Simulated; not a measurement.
AgI, DFT, PBEsol, PAW with the program's default frozen-core files, scalar-relativistic, run on 1 thread of Arm Neoverse V1 on a shared host.

The cell is COD entry 1509387, as deposited and not checked against the literature; nothing was relaxed. The listed cell was then made from it by scaling, straining or moving an atom.

Command: `dft run input.yaml --threads 1 --pin off --max-ram 6144MiB --backend cpu --events-out ev --progress --plain --runs-dir out`

```yaml
crystal:
  lattice:
    - [4.6698267267, 0.0, 0.0]
    - [0.0, 4.6698267267, 0.0]
    - [0.0, 0.0, 6.1176769345]
  atoms:
    - { symbol: Ag, position: [0.0, 0.0, 0.0] }
    - { symbol: Ag, position: [0.5, 0.5, 0.0] }
    - { symbol: I, position: [0.5, 0.0, 0.3] }
    - { symbol: I, position: [0.0, 0.5, 0.7] }
kpoints:
  mp_grid: { grid: [5, 5, 4] }
scf:
  occupations: { method: fermi_dirac, width: 0.01 }
hamiltonian:
  xc: pbesol
  pseudopotentials: { kind: paw }
output:
  forces: true
  stress: true
  eigenvalues: true
  efg: { contact_densities: true }
```

Task: How large is the problem that the program sets up?

Result: 18 irreducible k-points, 2581 plane waves at Γ, 44 bands.

Task: About how long does it take, and how much memory does it use?

Result: 8.5 s of wall time for 7 SCF iterations, with a peak of 0.45 GiB. Times on shared machines scatter by tens of per cent.

Task: And the same cell and mesh by all-electron PAW (datasets made for this crystal), asked for forces, stress, eigenvalues, efg, on the same hardware?

Result: 11 s, peak memory 0.54 GiB.
